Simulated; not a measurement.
A sublattice moved along a line in TaRu

Method: DFT PBE, scalar-relativistic, plane waves, PAW. Cutoff 520 eV, Γ-centred 16×16×14 k-points, Gaussian smearing of 0.15 eV. Spin–orbit coupling is left out, which can shift energies with elements as heavy as these. No spin polarisation. Energies are free energies at this smearing, counted from the undisturbed cell; pressure is positive in compression.

Zero of the scan (as given, not relaxed at this level; it stands at 3.2 GPa, and it needn't be the usual structure):

```
Ta Ru
1.0
     3.05300    0.00000    0.00000
     0.00000    3.05300    0.00000
     0.00000    0.00000    3.38900
Ta Ru
1 1
Direct
  0.50000 0.50000 0.50000
  0.00000 0.00000 0.00000
```

Every Ru atom is moved by x along the Cartesian unit vector (-0.556, -0.556, -0.617); the cell and all other atoms stay fixed. The cell is metallic on the mesh throughout.

```csv
x (Å),ΔE (meV/cell)
-0.5000,908.5
-0.2500,180.9
0.0000,0.0
0.0625,10.4
0.1250,42.4
0.1875,98.1
0.3125,294.8
0.3750,446.8
0.4375,646.7
```

Question: Predict the force along x on the moved atoms (eV/Å) at each point.

Answer:
```
  x (Å) force along x on the moved atoms (eV/Å)
-0.5000                                     4.77
-0.2500                                     1.56
 0.0000                                     0.00
 0.0625                                    -0.34
 0.1250                                    -0.69
 0.1875                                    -1.10
 0.3125                                    -2.11
 0.3750                                    -2.78
 0.4375                                    -3.65
```

Cost: 9 runs of about 8.5 core-minutes in all, on Intel Xeon Platinum 8259CL (Skylake/Cascade Lake) (shared hosts).